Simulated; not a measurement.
**OsO2: input and output of an SCF run**

System: OsO2, an experimental structure (space group P4_2/mnm); the cell holds 6 atoms. Sizeable forces remain on the atoms, so the positions aren't those of the computed minimum. Source: COD entry 1538149; the sample's temperature and pressure aren't taken into account, and it need not be the stable phase.

All numbers below come from an electronic-structure code, DFT, PBE+U, PAW, plane waves, scalar-relativistic.

Input:

```yaml
crystal:
  lattice:
    - [4.519, 0.0, 0.0]
    - [0.0, 4.519, 0.0]
    - [0.0, 0.0, 3.196]
  atoms:
    - { symbol: O, position: [0.313, 0.313, 0.0] }
    - { symbol: O, position: [0.187, 0.813, 0.5] }
    - { symbol: O, position: [0.687, 0.687, 0.0] }
    - { symbol: O, position: [0.813, 0.187, 0.5] }
    - { symbol: Os, position: [0.0, 0.0, 0.0], spin: 2.0 }
    - { symbol: Os, position: [0.5, 0.5, 0.5], spin: 2.0 }
magnetization:
  spin_polarized: true
hamiltonian:
  xc: pbe
  pseudopotentials: { kind: paw }
  hubbard: { sites: [{ species: Os, l: d, u_eff: 1.5 }] }
basis:
  ecutwfc: 420
kpoints:
  mp_grid: { grid: [5, 5, 6] }
scf:
  occupations: { method: fermi_dirac, width: 0.1 }
  lower_state_search: "off"
output:
  forces: true
  stress: true
```

Command:
```sh
dft run input.yaml --threads 2 --pin off --max-ram 5120MiB --backend cpu --events-out ev --progress --plain --runs-dir out
```

Output (shortened):

```
O: projections on atomic orbitals take those of the free atom [He] 2s2 2p4, of charge +0.00 (hamiltonian.pseudopotentials.projection_atoms); the dataset's partial waves leave at most 1.9e-8 of an orbital's norm unspanned inside its sphere
Os: projections on atomic orbitals take those of the free atom [Kr 4d10 4f14] 5s2 5p6 5d6 6s2, of charge +0.00 (hamiltonian.pseudopotentials.projection_atoms); the dataset's partial waves leave at most 7.8e-5 of an orbital's norm unspanned inside its sphere
Pseudopotentials: kind: paw
Pseudopotential: O, paw, valence charge 6, recommended cutoff 420 eV (normal), O.paw
Pseudopotential: Os, paw, valence charge 16, recommended cutoff 420 eV (normal), Os.paw
Functional definition: PBE
Crystal: 6 atoms, lattice volume = 65.267 Å³
Basis set: ecut = 420 eV, 1275 PW (Γ), exchange–correlation on 64×64×48 points (8 copies of the dense FFT grid, shifted against one another)
Bands: 36, of which v1, the nominal top of the filled ones, is band 28 counted from 1 (27 counted from 0)
Symmetry: 16 space group operations
Space group: P42/mnm (ITA 136), of the structure as read, at distance tolerance 4.0e-5 Å
Magnetic group: BNS 136.495 (UNI 1155), of the structure as read, at distance tolerance 4.0e-5 Å
k-points: 24 of 150
Non-local potential: O, projectors of the file, l = 0: 2, l = 1: 2, l = 2: 1
Non-local potential: Os, projectors of the file, l = 0: 3, l = 1: 2, l = 2: 2, l = 3: 1
Initial density: superposition of atomic densities (chi_scale 0.1, normalization cell, long waves kept (reshape's long-wave potential 0.00 eV rms))
Starting moments: Σ|m| = 4 μB on 2 of 6 sites
Initial wavefunctions: pseudopotential atomic-orbital guess
Functional: x = pbe(κ = 0.804, μ = 0.2195149727645171), c = pbe(β = 0.06672455060314922)
iter 1 solved again at ethr=2.71e-3 eV; its pass at ethr=3.10e-3 eV (dr2=1.52e0 eV) is discarded
SCF iter   1: F=—  HF=-25030.057303 eV  |F-HF|=—  |Δ(HF+E_count)|=         —  Δρ=7.28e-2 (↑5.62e-2 ↓7.28e-2)  dr2=1.52e0  dr2_m=1.69e0  M=1.767 μB ∫|m|=1.924 μB  β_m=0.30  ethr=2.71e-3  ⟨swp⟩=1.0  Hψ=8487  notcnv=0
preconditioner: auto → Kerker (q_TF=auto, 2.660 Å⁻¹)  [metal: Δε(μ)=0.016 eV  Ē_g=11.955 eV  σ=0.100 eV  W_gap=0.04  n_scr=18 (ndim 8)  ℏωp=29.1 eV  f_vac=0.000  D(μ)=5.00/eV (n_scr^D=62)]
spin=Collinear: Kerker preconditioning applied to the charge; magnetization (m = ρ↑ − ρ↓) channel mixes plain (no charge-response kernel on spin).
SCF iter   2: F=—  HF=-25030.565442 eV  |F-HF|=—  |Δ(HF+E_count)|=   5.08e-1  Δρ=5.63e-2 (↑4.36e-2 ↓5.63e-2)  dr2=9.02e-1  dr2_m=1.03e0  M=1.474 μB ∫|m|=1.607 μB  β_m=0.30  ethr=2.71e-3  ⟨swp⟩=1.3  Hψ=1750  notcnv=0
SCF iter   3: F=—  HF=-25030.821110 eV  |F-HF|=—  |Δ(HF+E_count)|=   2.56e-1  Δρ=3.43e-2 (↑3.43e-2 ↓2.82e-2)  dr2=8.30e-2  dr2_m=5.66e-1  M=1.387 μB ∫|m|=1.475 μB  β_m=0.30  ethr=1.61e-3  ⟨swp⟩=2.8  Hψ=3309  notcnv=0
SCF iter   4: F=—  HF=-25031.021644 eV  |F-HF|=—  |Δ(HF+E_count)|=   2.01e-1  Δρ=2.59e-2 (↑2.59e-2 ↓2.48e-2)  dr2=4.05e-2  dr2_m=3.74e-1  M=1.146 μB ∫|m|=1.223 μB  β_m=0.30  ethr=1.48e-4  ⟨swp⟩=1.3  Hψ=2185  notcnv=0
SCF iter   5: F=—  HF=-25031.158835 eV  |F-HF|=—  |Δ(HF+E_count)|=   1.37e-1  Δρ=2.07e-2 (↑2.01e-2 ↓2.07e-2)  dr2=2.00e-2  dr2_m=2.43e-1  M=0.975 μB ∫|m|=1.039 μB  β_m=0.30  ethr=7.24e-5  ⟨swp⟩=1.6  Hψ=2134  notcnv=0
SCF iter   6: F=—  HF=-25031.246086 eV  |F-HF|=—  |Δ(HF+E_count)|=   8.73e-2  Δρ=1.66e-2 (↑1.60e-2 ↓1.66e-2)  dr2=3.89e-3  dr2_m=1.57e-1  M=0.845 μB ∫|m|=0.898 μB  β_m=0.30  ethr=3.57e-5  ⟨swp⟩=2.4  Hψ=2523  notcnv=0
SCF iter   7: F=—  HF=-25031.303256 eV  |F-HF|=—  |Δ(HF+E_count)|=   5.72e-2  Δρ=1.37e-2 (↑1.32e-2 ↓1.37e-2)  dr2=2.97e-3  dr2_m=1.07e-1  M=0.721 μB ∫|m|=0.766 μB  β_m=0.30  ethr=6.95e-6  ⟨swp⟩=1.9  Hψ=2352  notcnv=0  defer=11
SCF iter   8: F=—  HF=-25031.342287 eV  |F-HF|=—  |Δ(HF+E_count)|=   3.90e-2  Δρ=1.11e-2 (↑1.09e-2 ↓1.11e-2)  dr2=2.72e-4  dr2_m=7.24e-2  M=0.623 μB ∫|m|=0.661 μB  β_m=0.30  ethr=5.30e-6  ⟨swp⟩=2.8  Hψ=3435  notcnv=0  defer=37
Mixer restart at iter 8: flushing history
spin-set hold released at iteration 8 (site moments contracting): the magnetisation degrees of freedom join the quasi-Newton model from the next iteration; the mixer history was flushed
SCF iter   9: F=—  HF=-25031.369525 eV  |F-HF|=—  |Δ(HF+E_count)|=   2.72e-2  Δρ=9.29e-3 (↑9.18e-3 ↓9.29e-3)  dr2=4.73e-4  dr2_m=5.08e-2  M=0.532 μB ∫|m|=0.565 μB  β_m=0.46  ethr=4.85e-7  ⟨swp⟩=2.1  Hψ=2900  notcnv=0  defer=44
SCF iter  10: F=—  HF=-25031.428553 eV  |F-HF|=—  |Δ(HF+E_count)|=   5.90e-2  Δρ=3.49e-3 (↑3.49e-3 ↓3.28e-3)  dr2=2.68e-4  dr2_m=6.74e-3  M=0.231 μB ∫|m|=0.245 μB  β_m=0.78  ethr=4.85e-7  ⟨swp⟩=3.0  Hψ=3741  notcnv=0  defer=52
SCF iter  11: F=—  HF=-25031.440147 eV  |F-HF|=—  |Δ(HF+E_count)|=   1.16e-2  Δρ=9.65e-4 (↑7.12e-4 ↓9.65e-4)  dr2=2.04e-4  dr2_m=3.62e-4  M=0.060 μB ∫|m|=0.063 μB  β_m=0.89  ethr=4.79e-7  ⟨swp⟩=2.5  Hψ=3387  notcnv=0  defer=65
SCF iter  12: F=—  HF=-25031.441075 eV  |F-HF|=—  |Δ(HF+E_count)|=   9.28e-4  Δρ=4.75e-4 (↑4.24e-4 ↓4.75e-4)  dr2=3.54e-4  dr2_m=2.22e-5  M=0.013 μB ∫|m|=0.015 μB  β_m=0.77  ethr=3.63e-7  ⟨swp⟩=2.0  Hψ=3125  notcnv=0  defer=65
SCF iter  13: F=—  HF=-25031.441052 eV  |F-HF|=—  |Δ(HF+E_count)|=   2.34e-5  Δρ=1.55e-4 (↑8.88e-5 ↓1.55e-4)  dr2=7.92e-6  dr2_m=5.88e-6  M=0.003 μB ∫|m|=0.009 μB  β_m=0.89  ethr=3.63e-7  ⟨swp⟩=2.0  Hψ=2604  notcnv=0  defer=65
SCF iter  14: F=—  HF=-25031.441069 eV  |F-HF|=—  |Δ(HF+E_count)|=   1.71e-5  Δρ=6.02e-5 (↑4.96e-5 ↓6.02e-5)  dr2=1.83e-7  dr2_m=1.75e-6  M=0.000 μB ∫|m|=0.005 μB  β_m=0.94  ethr=1.41e-8  ⟨swp⟩=2.0  Hψ=2927  notcnv=0  defer=65
SCF iter  15: F=—  HF=-25031.441075 eV  |F-HF|=—  |Δ(HF+E_count)|=   6.54e-6  Δρ=2.32e-5 (↑2.32e-5 ↓1.85e-5)  dr2=5.99e-8  dr2_m=2.31e-7  M=0.000 μB ∫|m|=0.002 μB  β_m=0.97  ethr=1.79e-10  ⟨swp⟩=5.0  Hψ=6290  notcnv=0
iter 16 did not close the SCF: its close was put off for a magnetic moment that had not settled (scf_convergence_deferred on its scf_iter line)
SCF iter  16: F=-25031.441076 eV  HF=-25031.441076 eV  |F-HF|=6.96e-9  |Δ(HF+E_count)|=   8.91e-7  Δρ=3.18e-6 (↑3.18e-6 ↓3.13e-6)  dr2=6.08e-9  dr2_m=3.15e-9  M=-0.000 μB ∫|m|=0.000 μB  β_m=0.99  ethr=1.07e-10  ⟨swp⟩=4.2  Hψ=5446  notcnv=0
SCF iter  17: F=-25031.441076 eV  HF=-25031.441076 eV  |F-HF|=4.91e-10  |Δ(HF+E_count)|=   1.36e-8  Δρ=5.65e-7 (↑5.65e-7 ↓5.59e-7)  dr2=3.74e-10  dr2_m=5.32e-11  M=-0.000 μB ∫|m|=0.000 μB  ethr=1.08e-11  ⟨swp⟩=1.5  Hψ=5000  notcnv=0
WARN: the starting moments were not kept: the SCF closed with an absolute magnetisation of 1.3e-5 μB, where they sum to 4 μB in size (2 sites). That is at most 0.1 of that sum. Measured as dr2_m measures the in/out step, that magnetisation stands 3.3e-11 eV from none, at or under the dr2_threshold of 1.0e-7 eV: it is no larger than a step whose dr2_m would equal this threshold. The system may hold no moment; this SCF shows only that its start led to no more than that. [...]
the last iteration of the SCF fills more bands at one k-point than at another: 26 at σ=↑ k=3 and 29 at σ=↑ k=0; 26 at σ=↓ k=3 and 29 at σ=↓ k=0 (a band counts as filled where it holds over half of its capacity, the bands of one level by their mean; [...]
SCF 1 converged in 17 iterations: F = -25031.441076 eV  dr2 = 3.74e-10
  greatest PAW one-centre occupation: 1.000 electrons in one spin orbital (limit 2), on the Os atom at site 5 (counted from 0), in its partial waves of l = 0
SCF converged after 17 iterations
Magnetization: -0.0000 μB (28.0000 up, 28.0000 down)
Absolute magnetization: 0.0000 μB (∫|ρ↑−ρ↓|, with the PAW one-centre terms)
Spin contamination: 0.0000 ħ² per cell (⟨S²⟩ above its minimum at these occupations)
Per-site moments (μB) at R_I (Å): [(-9.8973e-7, 0.8231), (-9.8973e-7, 0.8231), (-9.8973e-7, 0.8231), (-9.8973e-7, 0.8231), (-1.4251e-6, 0.8231), (-1.4251e-6, 0.8231)]
Free energy (F): -25031.441076 eV
Harris-Foulkes:  -25031.441076 eV  (|F-HF|=4.91e-10)
Internal energy: -25031.363092 eV  (E = F + TS)
E sigma→0 (E₀):  -25031.402084 eV
Entropy (-TS):   -0.077984 eV (-12.997 meV/atom)
Fermi energy:    13.891293 eV
--- Per-component energies (eV) ---
  E_band       = -420.864576
  E_kinetic    = 1821.892008
  E_local      = -3821.509765  (includes V_loc(G=0)·N_el)
  E_nonlocal   = 189.164194
  E_hartree    = 1445.567513
  E_xc         = -822.575942
  E_vxc        = -936.858518  (∫ρ·V_xc dr)
  E_hubbard    = 2.830292  (on-site DFT+U / exact-exchange correction)
  E_vhub       = -3.590053  (the Hubbard potential's part of the band-sum identity)
  E_paw        = -18655.662515  (= ΣΔE_a)
  E_vpaw       = -561.107754  (= ΣTr[D̂ρ^β])
  E_aug_tail   = 0.009778  (compensation charges beyond the density's cutoff)
  E_ewald      = -5191.078656
  E_smearing   = -0.077984  (= −TS)
  E_closure    = -0.000000  (closes the sum)
  Σ components = -25031.441076   (vs F -25031.441076, Δ=0.00e0)
--- Forces (eV/Å), atoms counted from 1 ---
  atom   1  O     -0.68076272    -0.68076272     0.00000000
  atom   2  O      0.68076272    -0.68076272     0.00000000
  atom   3  O      0.68076272     0.68076272     0.00000000
  atom   4  O     -0.68076272     0.68076272     0.00000000
  atom   5  Os     0.00000000    -0.00000000     0.00000000
  atom   6  Os     0.00000000     0.00000000     0.00000000
  max |Σ_I F_I| component: 3.33e-16 eV/Å
--- Stress (GPa, compression-positive) ---
       -1.282055       0.000000       0.000000
        0.000000      -1.282055       0.000000
        0.000000       0.000000       6.252777
  P = ⅓ Tr σ = 1.2296 GPa (12.296 kbar)
```

A static U favours moments and orbital order; the result depends on U and need not be the measured state. The program warns that the starting moments weren't kept.

The run took 6.2 s on 2 threads of Arm Neoverse V2, on a shared host, peak memory 0.41 GiB.
